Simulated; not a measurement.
Space group Pm-3m (No. 221). a = 3.159 Å, b = 3.159 Å, c = 3.159 Å, α = 90.00°, β = 90.00°, γ = 90.00°
```json
{"atom": "Nb", "site": "1a", "symmetry": "m-3m", "x": "0.0000", "y": "0.0000", "z": "0.0000"}
{"atom": "Ru", "site": "1b", "symmetry": "m-3m", "x": "0.5000", "y": "0.5000", "z": "0.5000"}
```

Equation of state of this NbRu structure (not necessarily the ground state), with shape and atoms relaxed at each volume where symmetry leaves them free. It has no gap at any of these volumes. Theory: DFT r2SCAN, scalar-relativistic, plane waves, PAW.

Settings: cutoff 500 eV, Γ-centred mesh 14×14×14 on the computed 2-atom cell, Gaussian smearing of 0.10 eV; no spin polarisation.

```
V (Å³/atom) E − E(largest V) (meV/atom) P (GPa)
     14.812                         8.16    17.48
     15.285                       -28.91     8.04
     15.758                       -40.19    -0.02
     16.230                       -29.47    -6.89
     16.703                         0.00   -12.75
```

Problem. Fit a third-order Birch–Murnaghan equation to E(V).

Solution. V0 = 15.75 Å³/atom, B0 = 248 GPa, B0' = 4.3.

Wall-clock times with 2 atoms in the input, where recorded: r2SCAN single point (7 runs), 8.5 to 23 s each; r2SCAN cell relaxation, 50 s. They ran on one thread of Arm Neoverse V1 or Intel Xeon at 2.5 GHz (Skylake/Cascade Lake). Each time covers all that its run computed. The hosts were shared, so the times are rough. The program was a development build.
